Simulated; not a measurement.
## A run on TiSi that went wrong

The input below was meant for crystalline TiSi, with PBE, plane waves and PAW.

```yaml
crystal:
  lattice:
    - [1.816178, -2.117624, 0.0]
    - [1.816178, 2.117624, 0.0]
    - [0.0, 0.0, 3.803934]
  atoms:
    - { symbol: Ti, position: [0.5, 0.5, 0.0] }
    - { symbol: Si, position: [0.0, 0.0, 0.5] }
basis:
  ecutwfc: 420
kpoints:
  mp_grid: { grid: [16, 16, 12] }
hamiltonian:
  xc: pbe
  hubbard: { sites: [{ species: Fe, l: d, u_eff: 4.0 }] }
scf:
  occupations: { method: gaussian, width: 0.1 }
output:
  forces: true
  stress: true
  eigenvalues: true
```

From the log:

```text
Error: inconsistent input (hamiltonian.hubbard.sites[].species, crystal.atoms): hamiltonian.hubbard: Fe is not a species of this cell
```

**Question.** Name the fault and the cure.

**Answer.** The fault is a Hubbard U on a species that isn't in the cell. The entry names no atom of the cell. The cure is the entry removed.

Fix:

```diff
 hamiltonian:
-  hubbard: { sites: [{ species: Fe, l: d, u_eff: 4.0 }] }
```

With the mended input the run converges and gives a pressure of 0.03 GPa, no gap.